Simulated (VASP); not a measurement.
# MnH2O2 (Pyrochroite) (P-3m1) in VASP: notebook

One crystal, MnH2O2 (Pyrochroite), is run at these levels: PBEsol+U, PBE+U; tasks: relaxation of cell and atoms, density of states.

Everything below comes from runs of VASP 6.6.1. Logs are shortened: lines on timing, memory, paths and dates and some standing lists are left out, and cuts for length are marked.

**1. Starting point**

The structure is trigonal, space group P-3m1 (No. 164). The conventional cell has a = 3.250 Å, b = 3.250 Å, c = 4.480 Å, α = 90.00°, β = 90.00°, γ = 120.00°. Mn (site symmetry -3m) has 6 O at 2.13 Å as nearest neighbours. O (site symmetry 3m) has 1 H at 0.99 Å as nearest neighbours. Around H (site symmetry 3m) lie 1 O at 0.99 Å.

**2. Relaxation of cell and atoms, PBEsol+U, collinear spin, ferromagnetic start**

File INCAR:

```
PREC = Accurate ; ENCUT = 600
EDIFF = 1E-6 ; ISMEAR = 0
SIGMA = 0.1 ; LREAL = False
LASPH = True ; NELM = 150
ALGO = Normal ; ISIF = 3
LWAVE = False ; LCHARG = False
ISPIN = 2 ; MAGMOM = 4 0 0 0 0
LORBIT = 11 ; LMAXMIX = 4
LDAU = True ; LDAUTYPE = 2
LDAUL = 2 -1 -1 ; LDAUU = 7 0 0
LDAUJ = 0 0 0 ; LDAUPRINT = 1
GGA = PS ; IBRION = 2
NSW = 40 ; EDIFFG = -0.005
```

File KPOINTS:

```
Automatic mesh
0
Gamma
  9 9 6
```

File POSCAR:

```
MnH2O2
3.25
    1.000000000000      0.000000000000      0.000000000000
   -0.500000000000      0.866025403785      0.000000000000
    0.000000000000      0.000000000000      1.378461538462
Mn O H
1 2 2
Direct
    0.0000000000      0.0000000000      0.0000000000
    0.6666666667      0.3333333333      0.7740000000
    0.3333333333      0.6666666667      0.2260000000
    0.6666666667      0.3333333333      0.5540000000
    0.3333333333      0.6666666667      0.4460000000
```

Potentials or basis: VASP PAW PBE potentials, release 64 (Mn_pv, O, H).

On the command line:

```console
$ cat potpaw_PBE.64/Mn_pv/POTCAR potpaw_PBE.64/O/POTCAR potpaw_PBE.64/H/POTCAR > POTCAR
$ mpirun -np 1 vasp_std > vasp.out
```

OUTCAR:

```text
PREC = Accurate
   ENCUT = 600
   EDIFF = 1E-6
   ISMEAR = 0
   LREAL = False
   LASPH = True
   NELM = 150
   ISIF = 3
   ISPIN = 2
   LORBIT = 11
   GGA = PS
   IBRION = 2
   NSW = 40
   EDIFFG = -0.005

 ion  position               nearest neighbor table
   1  0.000  0.000  0.000-   2 2.13   3 2.13   2 2.13   3 2.13   2 2.13   3 2.13
   2  0.667  0.333  0.774-   4 0.99   1 2.13   1 2.13   1 2.13
   3  0.333  0.667  0.226-   5 0.99   1 2.13   1 2.13   1 2.13
   4  0.667  0.333  0.554-   2 0.99
   5  0.333  0.667  0.446-   3 0.99

  LATTYP: Found a hexagonal cell.
 ALAT       =     3.2500000000
 C/A-ratio  =     1.3784615385

  Lattice vectors:

 A1 = (   3.2500000000,   0.0000000000,   0.0000000000)
 A2 = (  -1.6250000000,   2.8145825623,   0.0000000000)
 A3 = (   0.0000000000,   0.0000000000,   4.4800000000)

Analysis of symmetry for initial positions (statically):
=====================================================================
 Subroutine PRICEL returns:
 Original cell was already a primitive cell.

 Routine SETGRP: Setting up the symmetry group for a
 hexagonal supercell.

 Subroutine GETGRP returns: Found 12 space group operations
 (whereof 12 operations were pure point group operations)
 out of a pool of 24 trial point group operations.

The static configuration has the point symmetry D_3d.

Analysis of symmetry for dynamics (positions and initial velocities):
=====================================================================
 Subroutine PRICEL returns:
 Original cell was already a primitive cell.

 Routine SETGRP: Setting up the symmetry group for a
 hexagonal supercell.

 Subroutine GETGRP returns: Found 12 space group operations
 (whereof 12 operations were pure point group operations)
 out of a pool of 24 trial point group operations.

The dynamic configuration has the point symmetry D_3d.

Analysis of structural, dynamic, and magnetic symmetry:
=====================================================================
 Subroutine PRICEL returns:
 Original cell was already a primitive cell.

 Routine SETGRP: Setting up the symmetry group for a
[... 1352 lines left out ...]

[... ionic steps 4 to 23 ...]

--------------------------------------- Ionic step       24  -------------------------------------------

 number of electron      27.0000000 magnetization       4.9999999

------------------------ aborting loop because EDIFF is reached ----------------------------------------
[... 67 lines left out ...]
  FREE ENERGIE OF THE ION-ELECTRON SYSTEM (eV)
  ---------------------------------------------------
  free  energy   TOTEN  =       -30.7746125325 eV

  energy  without entropy=      -30.7746125325  energy(sigma->0) =      -30.77461253

atom =   1  type =  1  l = 2

 onsite density matrix

spin component  1

  0.9648  0.0000 -0.0000 -0.0189 -0.0000
  0.0000  0.9713 -0.0000  0.0000 -0.0189
 -0.0000 -0.0000  0.9442 -0.0000  0.0000
 -0.0189  0.0000 -0.0000  0.9713 -0.0000
 -0.0000 -0.0189  0.0000 -0.0000  0.9648

spin component  2

  0.0291  0.0000  0.0000 -0.0224  0.0000
  0.0000  0.0392 -0.0000 -0.0000 -0.0224
  0.0000 -0.0000  0.0057  0.0000  0.0000
 -0.0224 -0.0000  0.0000  0.0392 -0.0000
  0.0000 -0.0224  0.0000 -0.0000  0.0291

 occupancies and eigenvectors

  o =  0.0057  v =  0.0000  0.0000  0.0000  0.0000  0.0000  0.0000  0.0000 -1.0000  0.0000  0.0000      0.0000  0.0000  0.0000  0.0000  0.0000  0.0000  0.0000  0.0000  0.0000  0.0000
  o =  0.0112  v =  0.0000  0.0000  0.0000  0.0000  0.0000 -0.7811  0.0029  0.0000 -0.6244  0.0036      0.0000  0.0000  0.0000  0.0000  0.0000  0.0000  0.0000  0.0000  0.0000  0.0000
  o =  0.0112  v =  0.0000  0.0000  0.0000  0.0000  0.0000 -0.0036 -0.6244 -0.0000 -0.0029 -0.7811      0.0000  0.0000  0.0000  0.0000  0.0000  0.0000  0.0000  0.0000  0.0000  0.0000
  o =  0.0572  v =  0.0000  0.0000  0.0000  0.0000  0.0000 -0.6244 -0.0001  0.0000  0.7811  0.0001      0.0000  0.0000  0.0000  0.0000  0.0000  0.0000  0.0000  0.0000  0.0000  0.0000
  o =  0.0572  v =  0.0000  0.0000  0.0000  0.0000  0.0000 -0.0001  0.7811 -0.0000  0.0001 -0.6244      0.0000  0.0000  0.0000  0.0000  0.0000  0.0000  0.0000  0.0000  0.0000  0.0000
  o =  0.9442  v =  0.0000 -0.0000  1.0000 -0.0000 -0.0000  0.0000  0.0000  0.0000  0.0000  0.0000      0.0000  0.0000  0.0000  0.0000  0.0000  0.0000  0.0000  0.0000  0.0000  0.0000
  o =  0.9489  v = -0.7649  0.0000 -0.0000 -0.6441 -0.0000  0.0000  0.0000  0.0000  0.0000  0.0000      0.0000  0.0000  0.0000  0.0000  0.0000  0.0000  0.0000  0.0000  0.0000  0.0000
  o =  0.9489  v =  0.0000  0.6441  0.0000 -0.0000  0.7649  0.0000  0.0000  0.0000  0.0000  0.0000      0.0000  0.0000  0.0000  0.0000  0.0000  0.0000  0.0000  0.0000  0.0000  0.0000
  o =  0.9872  v = -0.6441  0.0000  0.0000  0.7649  0.0000  0.0000  0.0000  0.0000  0.0000  0.0000      0.0000  0.0000  0.0000  0.0000  0.0000  0.0000  0.0000  0.0000  0.0000  0.0000
  o =  0.9872  v =  0.0000 -0.7649  0.0000 -0.0000  0.6441  0.0000  0.0000  0.0000  0.0000  0.0000      0.0000  0.0000  0.0000  0.0000  0.0000  0.0000  0.0000  0.0000  0.0000  0.0000

--------------------------------------- Ionic step       26  -------------------------------------------

 number of electron      27.0000001 magnetization       4.9999999

 Free energy of the ion-electron system (eV)
  ---------------------------------------------------
  ext. energy  EPLUGINS =         0.00000000
  ---------------------------------------------------
  free energy    TOTEN  =       -30.77461762 eV

  energy without entropy =      -30.77461762  energy(sigma->0) =      -30.77461762

 E-fermi :   2.9064     XC(G=0): -10.3753

 val. band max:        2.4530387629   @ k =   0.0000   0.0000   0.5000
 cond. band min:       4.4951921220   @ k =   0.0000   0.0000   0.0000
 fundamental gap:      2.0421533591
 Fermi energy:         2.9064306082

 spin component 1

 k-point     1 :       0.0000    0.0000    0.0000
  band No.  band energies     occupation
      1     -45.8521      1.00000
      2     -45.7861      1.00000
      3     -45.7861      1.00000
      4     -16.9599      1.00000
      5     -15.6806      1.00000
      6      -5.8312      1.00000
[... 1083 lines left out ...]
  FREE ENERGIE OF THE ION-ELECTRON SYSTEM (eV)
  ---------------------------------------------------
  free  energy   TOTEN  =       -30.7746176165 eV

  energy  without entropy=      -30.7746176165  energy(sigma->0) =      -30.77461762

 reached required accuracy - stopping structural energy minimisation

 total charge

# of ion       s       p       d       tot
------------------------------------------
    1        0.195   6.174   4.940  11.309
    2        1.545   3.556   0.000   5.101
    3        1.545   3.556   0.000   5.101
    4        0.604   0.124   0.000   0.728
    5        0.604   0.124   0.000   0.728
--------------------------------------------------
tot          4.493  13.533   4.940  22.966

 magnetization (x)

# of ion       s       p       d       tot
------------------------------------------
    1        0.026   0.026   4.663   4.714
    2        0.008   0.021   0.000   0.029
    3        0.008   0.021   0.000   0.029
    4        0.003   0.001   0.000   0.004
    5        0.003   0.001   0.000   0.004
--------------------------------------------------
tot          0.049   0.070   4.663   4.782
```

CONTCAR:

```text
MnH2O2
   3.25000000000000
     1.0249342951649172    0.0000000000000000   -0.0000000000000000
    -0.5124671475824586    0.8876191368233201    0.0000000000000000
     0.0000000000000000   -0.0000000000000000    1.4079938572884900
  Mn              O               H
     1     2     2
Direct
     0.0000000000000000    0.0000000000000000    1.0000000000000000
     0.6666666667000030    0.3333333332999970    0.7643024332168646
     0.3333333332999970    0.6666666667000030    0.2356975667831355
     0.6666666667000030    0.3333333332999970    0.5502747195494665
     0.3333333332999970    0.6666666667000030    0.4497252804505336

  0.00000000E+00  0.00000000E+00  0.00000000E+00
  0.00000000E+00  0.00000000E+00  0.00000000E+00
  0.00000000E+00  0.00000000E+00  0.00000000E+00
  0.00000000E+00  0.00000000E+00  0.00000000E+00
  0.00000000E+00  0.00000000E+00  0.00000000E+00
```

Wall time 9.7 min (1 thread of Intel Xeon Platinum 8488C (Sapphire Rapids), shared host); peak memory 0.26 GiB.

Results:

| Item | Value |
| --- | --- |
| Free energy | -30.7746 eV |
| Relaxed volume | 8.79 Å³/atom |
| Relaxed cell | a = 3.331 Å, b = 3.331 Å, c = 4.576 Å, α = 90.00°, β = 90.00°, γ = 120.00° |
| Space group after relaxing (to 0.05 Å) | P-3m1 (No. 164) |
| Energy gained by relaxing | 26.4 meV/atom |
| Ionic steps | 26 |
| Pressure after relaxing | 0.0 GPa |
| Largest force after relaxing | 0.004 eV/Å |
| Band gap on the k mesh | 2.04 eV, indirect (least direct gap 2.29 eV) |
| Net moment | 5.00 μB per cell |
| Site moments | Mn +4.71; O +0.03; H +0.00 μB |
| Valence electrons inside the program's atomic spheres | Mn 11.31; O 5.10; H 0.73 |

Forces in eV/Å, atoms in the order of the input:
```
Mn   0.000  0.000  0.000
O    0.000  0.000  0.001
O    0.000  0.000 -0.001
H    0.000  0.000 -0.004
H    0.000  0.000  0.004
```

Step by step:
```tsv
step	energy change (eV)	largest force (eV/Å)	pressure (GPa)	volume (Å³)
1	0.0000	1.2838	9.37	40.98
2	0.0164	3.1018	5.79	43.89
3	-0.0818	1.1195	6.90	42.36
4	-0.1149	0.6567	-3.53	45.10
5	-0.1315	0.1036	-0.01	44.06
6	-0.1315	0.0902	0.09	44.03
7	-0.1317	0.0569	-0.02	44.13
8	-0.1317	0.0329	0.03	44.10
9	-0.1318	0.0088	-0.13	44.14
10	-0.1318	0.0097	-0.13	44.13
11	-0.1318	0.0099	-0.12	44.12
12	-0.1318	0.0125	-0.08	44.08
13	-0.1319	0.0218	0.00	44.00
14	-0.1319	0.0079	-0.01	43.98
15	-0.1319	0.0029	-0.02	43.99
16	-0.1319	0.0026	0.00	43.98
17	-0.1319	0.0067	0.01	43.97
18	-0.1319	0.0155	0.09	43.94
19	-0.1319	0.0133	0.04	43.95
20	-0.1319	0.0249	0.01	43.95
21	-0.1319	0.0185	0.02	43.95
22	-0.1319	0.0152	0.03	43.95
23	-0.1319	0.0137	0.04	43.95
24	-0.1319	0.0126	0.04	43.95
25	-0.1319	0.0113	0.02	43.95
26	-0.1319	0.0037	-0.04	43.97
```

Final structure:
```xyz
5
Lattice="3.3310 0.0000 0.0000 -1.6655 2.8848 0.0000 0.0000 0.0000 4.5760" Properties=species:S:1:pos:R:3 pbc="T T T"
Mn    0.0000    0.0000    4.5760
O     1.6655    0.9616    3.4974
O     0.0000    1.9232    1.0785
H     1.6655    0.9616    2.5180
H     0.0000    1.9232    2.0579
```

Levels at points of the mesh, in eV from the valence-band top:
Spin up:
```tsv
k point	band 12	band 13	band 14	band 15	band 16	band 17	band 18	band 19
(0.00, 0.00, 0.00)	-3.33	-1.63	-1.63	-0.24	-0.24	2.04	5.85	10.61
(0.00, 0.00, 0.50)	-3.36	-1.87	-1.87	0.00	0.00	4.17	5.54	10.66
```
Spin down:
```csv
k point,band 7,band 8,band 9,band 10,band 11,band 12,band 13,band 14,band 15,band 16
"(0.00, 0.00, 0.00)",-4.62,-2.53,-2.53,-1.51,-1.51,2.63,6.40,6.54,6.68,6.68
"(0.00, 0.00, 0.50)",-6.06,-2.32,-2.32,-1.76,-1.76,4.57,5.73,6.57,6.57,7.16
```

Eigenvalues of the final occupation matrices:
| site | spin | trace | eigenvalues |
| --- | --- | --- | --- |
| site 1 d | 1 | 4.82 | 0.94 0.95 0.95 0.99 0.99 |
| site 1 d | 2 | 0.14 | 0.01 0.01 0.01 0.06 0.06 |

Caveat: the PAW data sets were made with another functional, which shifts forces and pressure a little; an odd mesh through Γ misses points on the zone boundary, where band edges often lie; a cell with one magnetic atom can't hold antiferromagnetic order, which such compounds often take.

**3. Density of states, PBE+U, collinear spin, random start (cell strained at random at fixed volume)**

File run.py:

```python
from ase import Atoms
from ase.calculators.vasp import Vasp
from ase.dft.dos import DOS

atoms = Atoms(
    ['Mn', 'O', 'O', 'H', 'H'],
    cell=[[3.235126, -0.036891, -0.035293], [-1.649512, 2.811402, 0.03616], [-0.04865, 0.029469, 4.536757]],
    scaled_positions=[[0.0, 0.0, 0.0], [0.6666666667, 0.3333333333, 0.774], [0.3333333333, 0.6666666667, 0.226], [0.6666666667, 0.3333333333, 0.554], [0.3333333333, 0.6666666667, 0.446]],
    pbc=True,
)
atoms.set_initial_magnetic_moments([-2.85, 0.0, 0.0, 0.0, 0.0])
calc = Vasp(
    directory='calc',
    xc='pbe',
    pp='PBE',
    setups={'base': 'minimal', 'Mn': '_pv', 'O': '_h', 'H': '_h'},
    prec='Medium',
    encut=900,
    ediff=1e-07,
    ismear=0,
    sigma=0.01,
    lreal=False,
    lasph=True,
    nelm=150,
    algo='Fast',
    isif=2,
    lwave=False,
    lcharg=False,
    ispin=2,
    lorbit=11,
    lmaxmix=4,
    ldautype=2,
    ldauprint=1,
    ldau_luj={'Mn': {'L': 2, 'U': 5.3, 'J': 0}},
    kpts=[9, 9, 6],
    gamma=True,
    nbands=26,
)
atoms.calc = calc

print('energy (eV):', atoms.get_potential_energy())
print('free energy (eV):', atoms.get_potential_energy(force_consistent=True))
print('forces (eV/A):')
print(atoms.get_forces())
print('stress (eV/A^3, Voigt):', atoms.get_stress())
print('Fermi level (eV):', calc.get_fermi_level())
print('moment (muB):', atoms.get_magnetic_moment())
print('site moments (muB):', atoms.get_magnetic_moments())
dos = DOS(calc, width=0.05, window=(-10, 10), npts=201)
print('E - E_F (eV), DOS (1/eV)')
for e, g in zip(dos.get_energies(), dos.get_dos()):
    print(f'{e:8.3f} {g:10.4f}')
```

Potentials or basis: VASP PAW PBE potentials, release 64 (Mn_pv, O_h, H_h).

On the command line:

```console
$ python run.py
```

Run time: 5.5 min. Hardware: 1 thread of Intel Xeon Platinum 8488C (Sapphire Rapids), shared host; peak memory 0.8 GiB.

The run converged, but some of its settings lie outside the range that counts as converged (typed here: PREC = Medium; ISMEAR = 0; SIGMA = 0.01), so its numbers aren't taken as properties of the crystal.

What came out:

* Free energy: -29.9167 eV
* Pressure: 12.0 GPa
* Largest force: 2.205 eV/Å
* Band gap on the k mesh: 1.62 eV, indirect (least direct gap 1.83 eV)
* Net moment: -5.00 μB per cell
* Site moments: Mn -4.66; O -0.05; H -0.00 μB
* Valence electrons inside the program's atomic spheres: Mn 11.41; O 3.41; H 0.36

Caveat: the cutoff is under 1.25 times the usual one of these potentials, so pressure, stress and relaxed cells hold a basis-set (Pulay) error; an odd mesh through Γ misses points on the zone boundary, where band edges often lie; a cell with one magnetic atom can't hold antiferromagnetic order, which such compounds often take.

**4. For comparison**

An earlier run on the cell as given: functional PBE; potentials or basis VASP PAW PBE potentials, release 64 (Mn_pv, O, H); cutoff 520 eV; k mesh 9 × 9 × 6; occupations fermi-dirac, width 0.05 eV; collinear spin, ferromagnetic start; starting moments [4.0, 0.0, 0.0, 0.0, 0.0] μB.

* Pressure: 11.1 GPa
* Largest force: 1.264 eV/Å
* Band gap on the k mesh: 0.29 eV, indirect (least direct gap 0.47 eV)
* Net moment: 5.00 μB per cell
* Site moments: Mn +4.48; O +0.10; H +0.01 μB
* Valence electrons inside the program's atomic spheres: Mn 11.39; O 5.13; H 0.72
